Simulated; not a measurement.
Computed with an electronic-structure code, DFT PBEsol, scalar-relativistic, plane waves, PAW. All cells share a 420 eV cutoff and Γ-centred k meshes spaced at most 0.3 Å⁻¹ (0.19 for metals, 2π included).

Temperature and zero-point effects are left out. Only the structures computed here compete, so a lower one can exist. For metals, differences of a few meV/atom aren't resolved. No run is spin-polarised.

14 distinct structures were compared, and only named types are asked about.

Task: Which is lower for Ag, the bcc or the simple cubic structure, and by how much?

Result: The bcc structure, by 360 meV/atom. It takes 16.8 Å³/atom against 19.3.

Task: Which is lower for Ag, the dhcp or the beta-tungsten (A15) structure, and by how much?

Result: The dhcp structure, by 109 meV/atom. It takes 16.7 Å³/atom against 17.2.

Task: Which is lower for Ag, the simple hexagonal or the beta-tungsten (A15) structure, and by how much?

Result: The beta-tungsten (A15) structure, by 112 meV/atom. It takes 17.2 Å³/atom against 18.1.

Time and hardware: 30 of the runs behind this (PBEsol cell relaxation) needed 4 s to 11 min of wall time each (median 36 s), on 1 to 4 threads of various AMD EPYC, Arm Neoverse and Intel Xeon processors (where recorded). Some hosts were shared, so the times are rough. The program was a development build.
